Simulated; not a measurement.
## NiH2O2 (P-3m1)

All numbers below come from an electronic-structure code, DFT PBE+D3(BJ), scalar-relativistic, plane waves, PAW.

Settings: cutoff 420 eV, Γ-centred mesh 12×12×6 on the computed 5-atom cell, Gaussian smearing of 0.02 eV; collinear spin from starting moments 1.76 0 0 0 0 μB.

The structure is relaxed at this level of theory with its symmetry kept. Whether it is the stable form of this composition wasn't checked.

```
Ni H O
1.0
     3.15018   -0.00118   -0.13164
     1.57368    2.72927   -0.12500
     0.18595    0.09648    4.44493
Ni H O
1 2 2
Direct
  0.11272 0.88728 0.00000
  0.77933 0.55398 0.44276
  0.44604 0.22066 0.55724
  0.77937 0.55395 0.22401
  0.44606 0.22061 0.77599
```

* Space group: P-3m1 (No. 164)
* Volume per atom: 51.7 bohr³
* Kohn–Sham band gap: 1.17 eV
* Löwdin character of the top 1 eV of the valence band: Ni 3d 80 %, O 2p 18 %
* Löwdin character of the lowest 1 eV of the conduction band: Ni 3d 77 %, O 2p 18 % (semilocal functionals without a Hubbard U place empty 3d levels too low)
* Bader charges (e): Ni (1 in the cell) 1.22, H (2 in the cell) 0.55, O (2 in the cell) -1.16
* Total moment: 2.00 μB per cell
* Site moments (μB; atoms counted from 1 over the whole cell): Ni (atom 1) 1.60, O (atom 4) 0.08, O (atom 5) 0.08

The cell holds one magnetic atom, so it can only be ferromagnetic; an antiferromagnetic order may lie lower. An atom lies near a switch of its D3 coefficient C6 between reference coordination numbers, so the dispersion energy changes steeply there and can make or shift the minimum.

Only this magnetic start was tried.

Cost: 1 run of about 6.4 core-minutes, on Arm Neoverse V1 (shared hosts).